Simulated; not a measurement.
YbS under changes of volume

One of the cells (22.870 Å³/atom); the others are scaled copies at fixed shape and fractional positions:

```
CELL_PARAMETERS angstrom
0.00000 2.83850 2.83850
2.83850 0.00000 2.83850
2.83850 2.83850 0.00000
ATOMIC_POSITIONS crystal
Yb 0.50000 0.50000 0.50000
S 0.00000 0.00000 0.00000
```

```yaml
Program: an electronic-structure code
Functional: PBEsol
Potentials_or_basis: built-in PAW
Cutoff: "420 eV (not typed: the program's choice for these potentials)"
k_mesh: 8 × 8 × 8
Occupations: fermi-dirac, width 0.05 eV
Spin: collinear spin, ferromagnetic start
Starting_moments: "[1.0, 0.0] μB"
```

| volume (Å³/atom) | energy over the lowest point (meV/atom) | pressure (GPa) |
| --- | --- | --- |
| 21.498 | 0.00 | -3.3 |
| 21.955 | ? | ? |
| 22.413 | 25.11 | -5.4 |
| 22.870 | 41.85 | -6.3 |
| 23.327 | 60.95 | -7.1 |
| 23.785 | 82.15 | -7.8 |
| 24.242 | 105.18 | -8.4 |

Task: What does the run at 21.955 Å³/atom give?

Result: Energy over the lowest point 11.04 meV/atom; pressure -4.4 GPa.

Worked out: A Birch-Murnaghan fit of order 3 (a polynomial in V^(-2/3)) to the other rows has no minimum within the range. It gives 11.03 meV/atom at 21.955 Å³/atom, against the run's 11.04, and -dE/dV = -4.4 GPa, against -4.4.

Energies are extrapolated to zero smearing.

Caveats: without U or exact exchange the f levels are misplaced, which can shift volumes; the PAW data sets come from PBE, with cores solved anew for the run's functional, which leaves a small shift of forces and pressure; the starting moments weren't kept.

Cost: 7 timed runs behind this (PBEsol single point; inputs of 2 atoms) needed 4.8 to 6.1 s of wall time each (median 4.9 s), on one thread of Intel Xeon at 2.3 GHz. Launch command: `dft run input.yaml --threads 1 --pin off --max-ram 3584MiB --backend cpu --events-out ev --progress --plain --runs-dir out`. The hosts were shared with other jobs. The program was a development build.
